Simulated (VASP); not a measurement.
# WN2 (R-3m) in VASP: settings compared

One crystal, WN2, is run at these levels: PBE, LDA; tasks: single point.

Program: VASP 6.6.1. These are calculated values, not measurements. Logs are shortened: lines on timing, memory, paths and dates and some standing lists are left out, and cuts for length are marked.

## 1. The crystal as given

Symmetry: R-3m, No. 166, trigonal system. Conventional cell: a = 2.890 Å, b = 2.890 Å, c = 16.400 Å, α = 90.00°, β = 90.00°, γ = 120.00°. Around W (site symmetry -3m) lie 6 W at 2.89 Å and 8 N at 2.90 to 3.06 Å. Around N (site symmetry 3m) lie 3 N at 1.70 Å.

## 2. Single point, PBE

Input file INCAR:

```
PREC = Accurate
ENCUT = 350
EDIFF = 1E-7
ISMEAR = 0
SIGMA = 0.02
LREAL = F
LASPH = T
NELM = 80
ALGO = Normal
ISIF = 2
LWAVE = F
LCHARG = F
GGA = PE
```

Input file KPOINTS:

```
Automatic mesh
0
Gamma
  5 5 5
```

Input file POSCAR:

```
WN2
1.0
    1.4450000000      0.8342711390      5.4666666667
   -1.4450000000      0.8342711390      5.4666666667
    0.0000000000     -1.6685422780      5.4666666667
W N
1 2
Direct
    0.0000000000      0.0000000000      0.0000000000
    0.8230000000      0.8230000000      0.8230000000
    0.1770000000      0.1770000000      0.1770000000
```

Potentials or basis: VASP PAW PBE potentials, release 64 (W_sv_GW, N_GW).

Started as:

```bash
$ cat potpaw_PBE.64/W_sv_GW/POTCAR potpaw_PBE.64/N_GW/POTCAR > POTCAR
$ mpirun -np 1 vasp_std > vasp.out
```

OUTCAR:

```text
PREC = Accurate
   ENCUT = 350
   EDIFF = 1E-7
   ISMEAR = 0
   LREAL = F
   LASPH = T
   NELM = 80
   ISIF = 2
   GGA = PE

 ion  position               nearest neighbor table
   1  0.000  0.000  0.000-
   2  0.823  0.823  0.823-   3 1.70   3 1.70   3 1.70
   3  0.177  0.177  0.177-   2 1.70   2 1.70   2 1.70

  LATTYP: Found a trigonal (rhomboedric) cell.
 ALAT       =     5.7156345036
 COS(alpha) =     0.8721688219

  Lattice vectors:

 A1 = (   1.4450000000,   0.8342711390,   5.4666666667)
 A2 = (  -1.4450000000,   0.8342711390,   5.4666666667)
 A3 = (   0.0000000000,  -1.6685422780,   5.4666666667)

Analysis of symmetry for initial positions (statically):
=====================================================================
 Subroutine PRICEL returns:
 Original cell was already a primitive cell.

 Routine SETGRP: Setting up the symmetry group for a
 trigonal (rhombohedral) supercell.

 Subroutine GETGRP returns: Found 12 space group operations
 (whereof 12 operations were pure point group operations)
 out of a pool of 12 trial point group operations.

The static configuration has the point symmetry D_3d.

Analysis of symmetry for dynamics (positions and initial velocities):
=====================================================================
 Subroutine PRICEL returns:
 Original cell was already a primitive cell.

 Routine SETGRP: Setting up the symmetry group for a
 trigonal (rhombohedral) supercell.

 Subroutine GETGRP returns: Found 12 space group operations
 (whereof 12 operations were pure point group operations)
 out of a pool of 12 trial point group operations.

The dynamic configuration has the point symmetry D_3d.

 Subroutine INISYM returns: Found 12 space group operations
 (whereof 12 operations are pure point group operations),
 and found     1 'primitive' translations

----------------------------------------------------------------------------------------

                                     Primitive cell

  volume of cell :      39.5411

  direct lattice vectors                    reciprocal lattice vectors
     1.445000000  0.834271139  5.466666667     0.346020761  0.199775180  0.060975610
    -1.445000000  0.834271139  5.466666667    -0.346020761  0.199775180  0.060975610
     0.000000000 -1.668542278  5.466666667     0.000000000 -0.399550359  0.060975610

  length of vectors
     5.715634504  5.715634504  5.715634504     0.404176341  0.404176341  0.404176341

  position of ions in fractional coordinates (direct lattice)
     0.000000000  0.000000000  0.000000000
     0.823000000  0.823000000  0.823000000
     0.177000000  0.177000000  0.177000000

  ion indices of the primitive-cell ions
   primitive index   ion index
                 1           1
                 2           2
                 3           3

----------------------------------------------------------------------------------------

 KPOINTS: Automatic mesh

Automatic generation of k-mesh.
 Grid dimensions read from file:
 generate k-points for:    5    5    5

 Generating k-lattice:

  Cartesian coordinates                     Fractional coordinates (reciprocal lattice)
     0.069204152  0.039955036  0.012195122     0.200000000  0.000000000 -0.000000000
    -0.069204152  0.039955036  0.012195122     0.000000000  0.200000000 -0.000000000
     0.000000000 -0.079910072  0.012195122    -0.000000000 -0.000000000  0.200000000

  Length of vectors
     0.080835268  0.080835268  0.080835268

  Shift w.r.t. Gamma in fractional coordinates (k-lattice)
     0.000000000  0.000000000  0.000000000

 Subroutine IBZKPT returns following result:
 ===========================================

 Found     19 irreducible k-points:

 Following reciprocal coordinates:
            Coordinates               Weight
  0.000000  0.000000  0.000000      1.000000
  0.200000 -0.000000  0.000000      6.000000
  0.400000 -0.000000 -0.000000      6.000000
  0.200000  0.200000  0.000000      6.000000
  0.400000  0.200000 -0.000000     12.000000
 -0.400000  0.200000  0.000000     12.000000
[... 11 lines left out ...]
  0.400000  0.400000  0.400000      2.000000
 -0.400000  0.400000  0.400000      6.000000
   k-points           NKPTS =     19   k-points in BZ     NKDIM =     19   number of bands    NBANDS=     16
   number of dos      NEDOS =    301   number of ions     NIONS =      3
   total plane-waves  NPLWV =  46656
   dimension x,y,z NGX =    36 NGY =   36 NGZ =   36
   dimension x,y,z NGXF=    72 NGYF=   72 NGZF=   72
   ions per type =               1   2
   NGX,Y,Z   is equivalent  to a cutoff of  10.47, 10.47, 10.47 a.u.
   NGXF,Y,Z  is equivalent  to a cutoff of  20.94, 20.94, 20.94 a.u.
 SYSTEM =  unknown system
   PREC   = accura    normal or accurate (medium, high low for compatibility)
   ISTART =      0    job   : 0-new  1-cont  2-samecut
   ICHARG =      2    charge: 1-file 2-atom 10-const
   ISPIN  =      1    spin polarized calculation?
   LNONCOLLINEAR =      F non collinear calculations
   LSORBIT =      F    spin-orbit coupling
   LASPH  =      T    aspherical Exc in radial PAW
   ENCUT  =  350.0 eV  25.72 Ry    5.07 a.u.   8.72  8.72  8.72*2*pi/ulx,y,z
   NELM   =     80;   NELMIN=  2; NELMDL= -5     # of ELM steps
   EDIFF  = 0.1E-06   stopping-criterion for ELM
   LREAL  =      F    real-space projection
   EDIFFG = 0.1E-05   stopping-criterion for IOM
   NSW    =      0    number of steps for IOM
   IBRION =     -1    ionic relax: 0-MD 1-quasi-New 2-CG
   NFREE  =      0    steps in history (QN), initial steepest desc. (CG)
   ISIF   =      2    stress and relaxation
   ISYM   =      2    0-nonsym 1-usesym 2-fastsym
   POTIM  = 0.5000    time-step for ionic-motion
   TEBEG  =    0.0;   TEEND  =   0.0 temperature during run
   PSTRESS=    0.0 pullay stress
   NELECT =      24.0000    total number of electrons
   NUPDOWN=      -1.0000    fix difference up-down
   EMIN   =  10.00;   EMAX   =-10.00  energy-range for DOS
   EFERMI =   0.00;   METHOD = LEGACY
   ISMEAR =     0;   SIGMA  =   0.02  broadening in eV -4-tet -1-fermi 0-gaus
   EFERMI_NEDOS =   21; number of points for ismear=-14 and -15
   IALGO  =     38    algorithm
   IMIX   =      4    mixing-type and parameters
     AMIX     =   0.40;   BMIX     =  1.00
     AMIX_MAG =   1.60;   BMIX_MAG =  1.00
  volume/ion in A,a.u.               =      13.18        88.95
  Fermi-wavevector in a.u.,A,eV,Ry     =   1.386103  2.619355 26.140635  1.921282
  Thomas-Fermi vector in A             =   2.510451
   LORBIT       =      0    0 simple, 1 ext, 2 COOP (PROOUT), +10 PAW based schemes
   GGA     = PE    functional components
   LHFCALC =     F    Hartree Fock is set to
   AEXX    =    0.0000 exact exchange contribution
   IVDW    =     0    specifies the selected vdW correction
   LEPSILON=     F    determine dielectric tensor
   LRPA    =     F    only Hartree local field effects (RPA)
 non-spin polarized calculation
 Gauss-broadening in eV      SIGMA  =   0.02
  energy-cutoff  :      350.00
  volume of cell :       39.54
 maximum number of plane-waves:       611
   NGX = 17   NGY = 17   NGZ = 17

 number of electron      24.0000002 magnetization

 Free energy of the ion-electron system (eV)
  ---------------------------------------------------
  ext. energy  EPLUGINS =         0.00000000
  ---------------------------------------------------
  free energy    TOTEN  =       -23.08560439 eV

  energy without entropy =      -23.08372450  energy(sigma->0) =      -23.08466444

 E-fermi :   6.8258     XC(G=0): -11.6214

 val. band max:        6.8162677068   @ k =   0.4000   0.2000  -0.0000
 cond. band min:       6.8319102910   @ k =  -0.4000   0.2000   0.0000
 fundamental gap:      0.0156425842
 Fermi energy:         6.8258006091

 k-point     1 :       0.0000    0.0000    0.0000
  band No.  band energies     occupation
      1     -67.7660      2.00000
      2     -32.2022      2.00000
      3     -31.4075      2.00000
      4     -31.4075      2.00000
      5     -13.5147      2.00000
      6      -1.4492      2.00000
[... 8 lines left out ...]
     15       8.9610      0.00000
     16       8.9610      0.00000

 k-point     2 :       0.2000   -0.0000    0.0000
  band No.  band energies     occupation
      1     -67.7446      2.00000
      2     -32.1662      2.00000
      3     -31.6682      2.00000
      4     -31.4677      2.00000
      5     -12.8505      2.00000
      6      -3.2539      2.00000
[... 8 lines left out ...]
     15       7.7531      0.00000
     16       8.7165      0.00000

 k-point     3 :       0.4000   -0.0000   -0.0000
  band No.  band energies     occupation
      1     -67.7127      2.00000
      2     -32.1094      2.00000
      3     -32.0748      2.00000
      4     -31.5659      2.00000
      5     -11.0837      2.00000
      6      -6.8478      2.00000
[... 8 lines left out ...]
     15       8.2320      0.00000
     16      10.5167      0.00000

 k-point     4 :       0.2000    0.2000    0.0000
  band No.  band energies     occupation
      1     -67.7448      2.00000
      2     -32.1664      2.00000
      3     -31.6681      2.00000
      4     -31.4681      2.00000
      5     -12.8466      2.00000
      6      -3.2615      2.00000
[... 8 lines left out ...]
     15       7.6573      0.00000
     16       8.6594      0.00000
[... 229 lines left out ...]
 k-point    17 :      -0.4000   -0.4000    0.2000
  band No.  band energies     occupation
      1     -67.7121      2.00000
      2     -32.1088      2.00000
      3     -32.0749      2.00000
      4     -31.5651      2.00000
      5     -11.0597      2.00000
      6      -6.8586      2.00000
[... 8 lines left out ...]
     15       8.9891      0.00000
     16      10.5209      0.00000

 k-point    18 :       0.4000    0.4000    0.4000
  band No.  band energies     occupation
      1     -67.7642      2.00000
      2     -32.2006      2.00000
      3     -31.4063      2.00000
      4     -31.4063      2.00000
      5     -13.4777      2.00000
      6      -2.1778      2.00000
[... 8 lines left out ...]
     15       8.9794      0.00000
     16       8.9794      0.00000

 k-point    19 :      -0.4000    0.4000    0.4000
  band No.  band energies     occupation
      1     -67.7441      2.00000
      2     -32.1660      2.00000
      3     -31.6674      2.00000
      4     -31.4676      2.00000
      5     -12.8195      2.00000
      6      -3.2614      2.00000
[... 8 lines left out ...]
     15       8.5131      0.00000
     16       8.6571      0.00000

------------------------ aborting loop because EDIFF is reached ----------------------------------------

  FORCE on cell =-STRESS in cart. coord.  units (eV):
  Direction    XX          YY          ZZ          XY          YZ          ZX
  --------------------------------------------------------------------------------------
  -------------------------------------------------------------------------------------
  Total       -9.2310722     -9.2310722     -8.8083717      0.0000000     -0.0000000      0.0000000
  in kB     -374.0363574   -374.0363575   -356.9088407      0.0000000     -0.0000000      0.0000000
  external PRESSURE =    -368.3271852 kB  Pullay stress =       0.0000000 kB

 VOLUME and BASIS-vectors are now :
 -----------------------------------------------------------------------------
  energy-cutoff  :      350.00
  volume of cell :       39.54
      direct lattice vectors                 reciprocal lattice vectors
     1.445000000  0.834271139  5.466666667     0.346020761  0.199775180  0.060975610
    -1.445000000  0.834271139  5.466666667    -0.346020761  0.199775180  0.060975610
     0.000000000 -1.668542278  5.466666667     0.000000000 -0.399550359  0.060975610

 POSITION                                       TOTAL-FORCE (eV/Angst)
 -----------------------------------------------------------------------------------
      0.00000      0.00000      0.00000         0.000000     -0.000000     -0.000000
      0.00000      0.00000     13.49720        -0.000000      0.000000     -0.674248
      0.00000      0.00000      2.90280        -0.000000     -0.000000      0.674248
 -----------------------------------------------------------------------------------
    total drift:                                0.000000      0.000000     -0.000000

  FREE ENERGIE OF THE ION-ELECTRON SYSTEM (eV)
  ---------------------------------------------------
  free  energy   TOTEN  =       -23.0856043860 eV

  energy  without entropy=      -23.0837244968  energy(sigma->0) =      -23.08466444
```

Run time: 36 s. Hardware: 1 thread of Intel Xeon Platinum 8175M at 2.50GHz (Skylake/Cascade Lake), shared host; peak memory 0.2 GiB.

The run converged, but a check on its numbers failed (symmetry, net force, bounds or a known fault of this set-up), so they aren't taken as properties of the crystal.

Caveat: the k mesh is coarse (spacing up to 0.51 Å⁻¹), so the values aren't converged; the cutoff lies under the usual one of these potentials, so the numbers hold a large basis-set error; the pressure on the cell as given is tens of GPa.

## 3. Single point, PBE

Input file INCAR:

```
ALGO = Normal
EDIFF = 1E-6
ENCUT = 450
GGA = PE
ISIF = 2
ISMEAR = 0
LASPH = True
LCHARG = True
LELF = True
LREAL = False
LVHAR = True
LWAVE = False
NBANDS = 19
NELM = 100
PREC = Accurate
SIGMA = 0.02
```

Input file KPOINTS:

```
k-points
0
Gamma
  4 4 4
```

POSCAR is that of step 2.

Potentials or basis: VASP PAW PBE potentials, release 64 (W_sv_GW, N_GW).

Started as:

```bash
$ cat potpaw_PBE.64/W_sv_GW/POTCAR potpaw_PBE.64/N_GW/POTCAR > POTCAR
$ mpirun -np 1 vasp_std > vasp.out
```

It took 72 s on 1 thread of Intel Xeon Platinum 8488C (Sapphire Rapids), shared host; peak memory 0.24 GiB.

Results (log left out):

```yaml
Free_energy: -23.6175 eV
Largest_force: 0.536 eV/Å
Band_gap_on_the_k_mesh: none (metal or under the smearing width)
```

Forces on the atoms (eV/Å):
```
W    0.000  0.000  0.000
N    0.000  0.000 -0.536
N    0.000  0.000  0.536
```

Levels at points of the mesh, in eV from the Fermi level:
```tsv
k point	band 10	band 11	band 12	band 13	band 14	band 15
(0.00, 0.00, 0.00)	-4.71	-1.01	0.02	0.02	1.73	1.98
(0.50, 0.00, 0.00)	-3.62	-1.43	-0.54	0.98	1.53	2.98
(0.50, 0.50, 0.00)	-2.61	-2.22	-0.86	1.36	1.82	3.29
(0.50, 0.50, 0.50)	-4.63	-0.02	-0.02	0.02	1.53	2.04
```

Caveat: the k mesh is coarse (spacing up to 0.63 Å⁻¹), so the values aren't converged; the cutoff is under 1.25 times the usual one of these potentials, so pressure, stress and relaxed cells hold a basis-set (Pulay) error. Spin-orbit coupling is left out, which matters for the levels of W.

## 4. Single point, PBE

Input file INCAR:

```
SYSTEM = WN2
PREC = Accurate
ENCUT = 450
EDIFF = 1E-7
ISMEAR = 0
SIGMA = 0.02
LREAL = .False.
LASPH = .True.
NELM = 60
ALGO = Normal
ISIF = 2
LWAVE = .False.
LCHARG = .False.
GGA = PE
NBANDS = 19
```

Input file KPOINTS:

```
Automatic mesh
0
Gamma
  4 4 4
  0 0 0
```

POSCAR is that of step 3.

Started as:

```bash
$ cat potpaw_PBE.64/W_sv_GW/POTCAR potpaw_PBE.64/N_GW/POTCAR > POTCAR
$ mpirun -np 1 vasp_std > vasp.out
```

Run time: 21 s. Hardware: 1 thread of Intel Xeon 6975P-C (Granite Rapids), shared host; peak memory 0.24 GiB.

The run converged. Its results:

* Free energy: -23.6175 eV
* Largest force: 0.536 eV/Å
* Band gap on the k mesh: none (metal or under the smearing width)

Forces on the atoms (eV/Å):
```
W    0.000  0.000  0.000
N    0.000  0.000 -0.536
N    0.000  0.000  0.536
```

Levels at points of the mesh, in eV from the Fermi level:
```tsv
k point	band 8	band 9	band 10	band 11	band 12	band 13	band 14	band 15	band 16	band 17
(0.00, 0.00, 0.00)	-5.53	-5.53	-4.71	-1.01	0.02	0.02	1.73	1.98	1.98	2.43
(0.50, 0.00, 0.00)	-5.00	-3.85	-3.62	-1.43	-0.54	0.98	1.53	2.98	4.85	5.33
(0.50, 0.50, 0.00)	-5.67	-3.45	-2.61	-2.22	-0.86	1.36	1.82	3.29	4.84	5.21
(0.50, 0.50, 0.50)	-5.52	-5.47	-4.63	-0.02	-0.02	0.02	1.53	2.04	2.04	2.38
```

Caveat: the k mesh is coarse (spacing up to 0.63 Å⁻¹), so the values aren't converged; the cutoff is under 1.25 times the usual one of these potentials, so pressure, stress and relaxed cells hold a basis-set (Pulay) error. The run has no spin-orbit coupling, so splittings on W are missing.

## 5. Single point, LDA, spin-orbit coupling, no magnetisation

Input file INCAR:

```
SYSTEM = WN2
PREC = Accurate
ENCUT = 500
EDIFF = 1E-7
ISMEAR = 0
SIGMA = 0.02
LREAL = .False.
LASPH = .True.
NELM = 100
ALGO = Normal
ISIF = 2
LWAVE = .False.
LCHARG = .False.
LNONCOLLINEAR = .True.
MAGMOM = 0 0 0 0 0 0 0 0 0
LORBIT = 11
LSORBIT = .True.
GGA_COMPAT = .False.
LMAXMIX = 4
NBANDS = 40
```

Input file KPOINTS:

```
Automatic mesh
0
Gamma
  9 9 9
  0 0 0
```

POSCAR is that of step 4.

Potentials or basis: VASP PAW LDA potentials, release 64 (W_sv, N).

Started as:

```bash
$ cat potpaw_LDA.64/W_sv/POTCAR potpaw_LDA.64/N/POTCAR > POTCAR
$ mpirun -np 1 vasp_ncl > vasp.out
```

Wall time 8.5 min (1 thread of Intel Xeon 6975P-C (Granite Rapids), shared host); peak memory 0.48 GiB.

These settings aren't checked as converged: the numbers below hold their error.

What came out:

```yaml
Free_energy: -24.7237 eV
Pressure: -27.0 GPa
Largest_force: 0.190 eV/Å
Valence_electrons_inside_the_program's_atomic_spheres: W 11.71; N 3.39
```

## 6. Single point, LDA, spin-orbit coupling, no magnetisation

Changes to INCAR since step 5:

```diff
@@ -2,3 +2,3 @@
 PREC = Accurate
-ENCUT = 500
+ENCUT = 750
 EDIFF = 1E-7
```

Input file KPOINTS:

```
Automatic mesh
0
Gamma
  8 8 8
  0 0 0
```

POSCAR is that of step 5.

Potentials or basis: VASP PAW LDA potentials, release 64 (W_sv, N).

Started as:

```bash
$ cat potpaw_LDA.64/W_sv/POTCAR potpaw_LDA.64/N/POTCAR > POTCAR
$ mpirun -np 1 vasp_ncl > vasp.out
```

Wall time 16 min (1 thread of Intel Xeon 6975P-C (Granite Rapids), shared host); peak memory 0.81 GiB.

These settings aren't checked as converged: the numbers below hold their error.

Results:

```
Free energy                                           : -24.7420 eV
Pressure                                              : -26.6 GPa
Largest force                                         : 0.120 eV/Å
Valence electrons inside the program's atomic spheres : W 11.71; N 3.37
```

## 7. The reference run

An earlier run on the cell as given: functional PBE; potentials or basis VASP PAW PBE potentials, release 64 (W_sv, N); cutoff 520 eV; k mesh 11 × 11 × 11; occupations fermi-dirac, width 0.05 eV; no spin polarisation.

- Pressure: -19.0 GPa
- Largest force: 0.339 eV/Å
- Band gap on the k mesh: none (metal or under the smearing width)
